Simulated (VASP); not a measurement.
# InHg (R-3m) in VASP: single point with PBEsol

Aim: the single point of InHg with PBEsol.

Program: VASP 6.6.1. These are calculated values, not measurements. Logs are shortened: lines on timing, memory, paths and dates and some standing lists are left out, and cuts for length are marked.

### Step 1. The cell of the first run

The structure is trigonal, space group R-3m (No. 166). The conventional cell has a = 3.621 Å, b = 3.621 Å, c = 13.017 Å, α = 90.00°, β = 90.00°, γ = 120.00°. In (site symmetry -3m) has 6 Hg at 3.01 Å as nearest neighbours. Hg (site symmetry -3m) has 6 In at 3.01 Å as nearest neighbours.

### Step 2. Single point, PBEsol (cell and atoms relaxed tightly for response)

Contents of INCAR:

```
ALGO = Fast
EDIFF = 1E-6
ENCUT = 520
GGA = PS
ISIF = 2
ISMEAR = -1
LASPH = T
LCHARG = F
LREAL = F
LWAVE = F
NBANDS = 20
NELM = 100
PREC = Accurate
SIGMA = 0.15
```

Contents of KPOINTS:

```
k-points
0
Gamma
  15 15 15
```

Contents of POSCAR:

```
InHg
1.0
    1.8106297709      1.0453675857      4.3388962446
   -1.8106297709      1.0453675857      4.3388962446
    0.0000000000     -2.0907351713      4.3388962446
In Hg
1 1
Direct
    0.5000000000      0.5000000000      0.5000000000
    0.0000000000      0.0000000000      0.0000000000
```

Potentials or basis: VASP PAW PBE potentials, release 64 (In_d, Hg).

On the command line:

```console
$ cat potpaw_PBE.64/In_d/POTCAR potpaw_PBE.64/Hg/POTCAR > POTCAR
$ mpirun -np 1 vasp_std > vasp.out
```

OUTCAR:

```text
EDIFF = 1E-6
   ENCUT = 520
   GGA = PS
   ISIF = 2
   ISMEAR = -1
   LASPH = T
   LREAL = F
   NELM = 100
   PREC = Accurate

 ion  position               nearest neighbor table
   1  0.500  0.500  0.500-   2 3.01   2 3.01   2 3.01   2 3.01   2 3.01   2 3.01
   2  0.000  0.000  0.000-   1 3.01   1 3.01   1 3.01   1 3.01   1 3.01   1 3.01

  LATTYP: Found a trigonal (rhomboedric) cell.
 ALAT       =     4.8163465592
 COS(alpha) =     0.7173468358

  Lattice vectors:

 A1 = (   1.8106297709,   1.0453675857,   4.3388962446)
 A2 = (  -1.8106297709,   1.0453675857,   4.3388962446)
 A3 = (   0.0000000000,  -2.0907351713,   4.3388962446)

Analysis of symmetry for initial positions (statically):
=====================================================================
 Subroutine PRICEL returns:
 Original cell was already a primitive cell.

 Routine SETGRP: Setting up the symmetry group for a
 trigonal (rhombohedral) supercell.

 Subroutine GETGRP returns: Found 12 space group operations
 (whereof 12 operations were pure point group operations)
 out of a pool of 12 trial point group operations.

The static configuration has the point symmetry D_3d.

Analysis of symmetry for dynamics (positions and initial velocities):
=====================================================================
 Subroutine PRICEL returns:
 Original cell was already a primitive cell.

 Routine SETGRP: Setting up the symmetry group for a
 trigonal (rhombohedral) supercell.

 Subroutine GETGRP returns: Found 12 space group operations
 (whereof 12 operations were pure point group operations)
 out of a pool of 12 trial point group operations.

The dynamic configuration has the point symmetry D_3d.

 Subroutine INISYM returns: Found 12 space group operations
 (whereof 12 operations are pure point group operations),
 and found     1 'primitive' translations

----------------------------------------------------------------------------------------

                                     Primitive cell

  volume of cell :      49.2753

  direct lattice vectors                    reciprocal lattice vectors
     1.810629771  1.045367586  4.338896245     0.276147011  0.159433551  0.076824454
    -1.810629771  1.045367586  4.338896245    -0.276147011  0.159433551  0.076824454
     0.000000000 -2.090735171  4.338896245     0.000000000 -0.318867103  0.076824454

  length of vectors
     4.816346559  4.816346559  4.816346559     0.327991198  0.327991198  0.327991198

  position of ions in fractional coordinates (direct lattice)
     0.500000000  0.500000000  0.500000000
     0.000000000  0.000000000  0.000000000

  ion indices of the primitive-cell ions
   primitive index   ion index
                 1           1
                 2           2

----------------------------------------------------------------------------------------

 KPOINTS: k-points

Automatic generation of k-mesh.
 Grid dimensions read from file:
 generate k-points for:   15   15   15

 Generating k-lattice:

  Cartesian coordinates                     Fractional coordinates (reciprocal lattice)
     0.018409801  0.010628903  0.005121630     0.066666667 -0.000000000 -0.000000000
    -0.018409801  0.010628903  0.005121630    -0.000000000  0.066666667 -0.000000000
     0.000000000 -0.021257807  0.005121630     0.000000000  0.000000000  0.066666667

  Length of vectors
     0.021866080  0.021866080  0.021866080

  Shift w.r.t. Gamma in fractional coordinates (k-lattice)
     0.000000000  0.000000000  0.000000000

 Subroutine IBZKPT returns following result:
 ===========================================

 Found    344 irreducible k-points:

 Following reciprocal coordinates:
            Coordinates               Weight
  0.000000  0.000000  0.000000      1.000000
  0.066667 -0.000000 -0.000000      6.000000
  0.133333 -0.000000  0.000000      6.000000
  0.200000  0.000000 -0.000000      6.000000
  0.266667 -0.000000  0.000000      6.000000
  0.333333  0.000000  0.000000      6.000000
[... 16 lines left out ...]
  0.133333  0.133333 -0.000000      6.000000
  0.200000  0.133333 -0.000000     12.000000
 [... further k-points ...]
   k-points           NKPTS =    344   k-points in BZ     NKDIM =    344   number of bands    NBANDS=     20
   number of dos      NEDOS =    301   number of ions     NIONS =      2
   total plane-waves  NPLWV =  46656
   dimension x,y,z NGX =    36 NGY =   36 NGZ =   36
   dimension x,y,z NGXF=    72 NGYF=   72 NGZF=   72
   ions per type =               1   1
   NGX,Y,Z   is equivalent  to a cutoff of  12.43, 12.43, 12.43 a.u.
   NGXF,Y,Z  is equivalent  to a cutoff of  24.85, 24.85, 24.85 a.u.
 SYSTEM =  unknown system
   PREC   = accura    normal or accurate (medium, high low for compatibility)
   ISTART =      0    job   : 0-new  1-cont  2-samecut
   ICHARG =      2    charge: 1-file 2-atom 10-const
   ISPIN  =      1    spin polarized calculation?
   LNONCOLLINEAR =      F non collinear calculations
   LSORBIT =      F    spin-orbit coupling
   LASPH  =      T    aspherical Exc in radial PAW
   ENCUT  =  520.0 eV  38.22 Ry    6.18 a.u.   8.96  8.96  8.96*2*pi/ulx,y,z
   NELM   =    100;   NELMIN=  2; NELMDL= -5     # of ELM steps
   EDIFF  = 0.1E-05   stopping-criterion for ELM
   LREAL  =      F    real-space projection
   EDIFFG = 0.1E-04   stopping-criterion for IOM
   NSW    =      0    number of steps for IOM
   IBRION =     -1    ionic relax: 0-MD 1-quasi-New 2-CG
   NFREE  =      0    steps in history (QN), initial steepest desc. (CG)
   ISIF   =      2    stress and relaxation
   ISYM   =      2    0-nonsym 1-usesym 2-fastsym
   POTIM  = 0.5000    time-step for ionic-motion
   TEBEG  =    0.0;   TEEND  =   0.0 temperature during run
   PSTRESS=    0.0 pullay stress
   NELECT =      25.0000    total number of electrons
   NUPDOWN=      -1.0000    fix difference up-down
   EMIN   =  10.00;   EMAX   =-10.00  energy-range for DOS
   EFERMI =   0.00;   METHOD = LEGACY
   ISMEAR =    -1;   SIGMA  =   0.15  broadening in eV -4-tet -1-fermi 0-gaus
   EFERMI_NEDOS =   21; number of points for ismear=-14 and -15
   IALGO  =     68    algorithm
   IMIX   =      4    mixing-type and parameters
     AMIX     =   0.40;   BMIX     =  1.00
     AMIX_MAG =   1.60;   BMIX_MAG =  1.00
  volume/ion in A,a.u.               =      24.64       166.26
  Fermi-wavevector in a.u.,A,eV,Ry     =   1.305705  2.467425 23.196107  1.704866
  Thomas-Fermi vector in A             =   2.436556
   LORBIT       =      0    0 simple, 1 ext, 2 COOP (PROOUT), +10 PAW based schemes
   GGA     = PS    functional components
   LHFCALC =     F    Hartree Fock is set to
   AEXX    =    0.0000 exact exchange contribution
   IVDW    =     0    specifies the selected vdW correction
   LEPSILON=     F    determine dielectric tensor
   LRPA    =     F    only Hartree local field effects (RPA)
 non-spin polarized calculation
 RMM-DIIS sequential band-by-band and
  energy-cutoff  :      520.00
  volume of cell :       49.28
 maximum number of plane-waves:      1357
   NGX = 17   NGY = 17   NGZ = 17

 number of electron      24.9999999 magnetization

 Free energy of the ion-electron system (eV)
  ---------------------------------------------------
  ext. energy  EPLUGINS =         0.00000000
  ---------------------------------------------------
  free energy    TOTEN  =        -3.64847549 eV

  energy without entropy =       -3.58765192  energy(sigma->0) =       -3.61806370

 E-fermi :   5.2690     XC(G=0): -10.7274

 val. band max:        5.2577150576   @ k =  -0.2000   0.2667   0.2000
 cond. band min:       5.2697160315   @ k =  -0.2000   0.3333   0.0667
 fundamental gap:      0.0120009738
 Fermi energy:         5.2689536000

 k-point     1 :       0.0000    0.0000    0.0000
  band No.  band energies     occupation
      1      -9.3090      2.00000
      2      -9.3004      2.00000
      3      -9.3004      2.00000
      4      -9.2165      2.00000
      5      -9.2165      2.00000
      6      -4.3636      2.00000
[... 12 lines left out ...]
     19      15.6342      0.00000
     20      16.3896      0.00000

 k-point     2 :       0.0667   -0.0000   -0.0000
  band No.  band energies     occupation
      1      -9.3057      2.00000
      2      -9.2997      2.00000
      3      -9.2937      2.00000
      4      -9.2194      2.00000
      5      -9.2158      2.00000
      6      -4.2863      2.00000
[... 12 lines left out ...]
     19      15.3677      0.00000
     20      16.7805      0.00000

 k-point     3 :       0.1333   -0.0000    0.0000
  band No.  band energies     occupation
      1      -9.3096      2.00000
      2      -9.2848      2.00000
      3      -9.2754      2.00000
      4      -9.2275      2.00000
      5      -9.2132      2.00000
      6      -4.0571      2.00000
[... 12 lines left out ...]
     19      14.9716      0.00000
     20      17.5369      0.00000

 k-point     4 :       0.2000    0.0000   -0.0000
  band No.  band energies     occupation
      1      -9.3180      2.00000
      2      -9.2610      2.00000
      3      -9.2518      2.00000
      4      -9.2388      2.00000
      5      -9.2055      2.00000
      6      -3.6869      2.00000
[... 12 lines left out ...]
     19      14.5755      0.00000
     20      18.7366      0.00000

 k-point     5 :       0.2667   -0.0000    0.0000
  band No.  band energies     occupation
      1      -9.3278      2.00000
      2      -9.2554      2.00000
      3      -9.2354      2.00000
      4      -9.2301      2.00000
      5      -9.1857      2.00000
      6      -3.2082      2.00000
[... 12 lines left out ...]
     19      14.2443      0.00000
     20      18.9524      0.00000
[... 353 lines left out ...]
      6      -3.8602      2.00000
[... 12 lines left out ...]
     19      15.8897      0.00000
     20      17.2619      0.00000

 k-point    22 :      -0.0667    0.0667    0.0000
  band No.  band energies     occupation
      1      -9.3025      2.00000
      2      -9.2982      2.00000
      3      -9.2799      2.00000
      4      -9.2247      2.00000
      5      -9.2148      2.00000
      6      -4.1470      2.00000
[... 12 lines left out ...]
     19      15.8651      0.00000
     20      16.8818      0.00000

 k-point    23 :       0.1333    0.1333   -0.0000
  band No.  band energies     occupation
      1      -9.3064      2.00000
      2      -9.2853      2.00000
      3      -9.2780      2.00000
      4      -9.2247      2.00000
      5      -9.2133      2.00000
      6      -4.0030      2.00000
[... 12 lines left out ...]
     19      15.7090      0.00000
     20      18.0071      0.00000

 k-point    24 :       0.2000    0.1333   -0.0000
  band No.  band energies     occupation
      1      -9.3058      2.00000
      2      -9.2837      2.00000
      3      -9.2587      2.00000
      4      -9.2312      2.00000
      5      -9.2082      2.00000
      6      -3.7556      2.00000
[... 12 lines left out ...]
     19      16.2187      0.00000
     20      17.7382      0.00000

 [... further k-points ...]

------------------------ aborting loop because EDIFF is reached ----------------------------------------

  FORCE on cell =-STRESS in cart. coord.  units (eV):
  Direction    XX          YY          ZZ          XY          YZ          ZX
  --------------------------------------------------------------------------------------
  -------------------------------------------------------------------------------------
  Total        0.0315683      0.0315683      0.0454396      0.0000000      0.0000000     -0.0000000
  in kB        1.0264389      1.0264389      1.4774613      0.0000000      0.0000000     -0.0000000
  external PRESSURE =       1.1767797 kB  Pullay stress =       0.0000000 kB

 VOLUME and BASIS-vectors are now :
 -----------------------------------------------------------------------------
  energy-cutoff  :      520.00
  volume of cell :       49.28
      direct lattice vectors                 reciprocal lattice vectors
     1.810629771  1.045367586  4.338896245     0.276147011  0.159433551  0.076824454
    -1.810629771  1.045367586  4.338896245    -0.276147011  0.159433551  0.076824454
     0.000000000 -2.090735171  4.338896245     0.000000000 -0.318867103  0.076824454

 POSITION                                       TOTAL-FORCE (eV/Angst)
 -----------------------------------------------------------------------------------
      0.00000      0.00000      6.50834        -0.000000      0.000000     -0.000000
      0.00000      0.00000      0.00000         0.000000      0.000000      0.000000
 -----------------------------------------------------------------------------------
    total drift:                                0.000000     -0.000000      0.000000

  FREE ENERGIE OF THE ION-ELECTRON SYSTEM (eV)
  ---------------------------------------------------
  free  energy   TOTEN  =        -3.6484754855 eV

  energy  without entropy=       -3.5876519218  energy(sigma->0) =       -3.61806370
```

It took 10 min on 1 thread of Intel Xeon Platinum 8488C (Sapphire Rapids), shared host; peak memory 0.49 GiB.

What came out:

```
Free energy            : -3.6485 eV
Pressure               : 0.1 GPa
Band gap on the k mesh : none (metal or under the smearing width)
```

Levels at points of the mesh, in eV from the Fermi level:
```
           k point  band 8  band 9  band 10  band 11  band 12  band 13  band 14  band 15  band 16  band 17
(0.00, 0.00, 0.00)   -7.13   -7.13    -6.95    -6.95    -0.85     0.73     6.24     6.24     9.48    10.30
```

Caveat: the PAW data sets were made with another functional, which shifts forces and pressure a little. Spin-orbit coupling is left out, which matters for the levels of Hg.
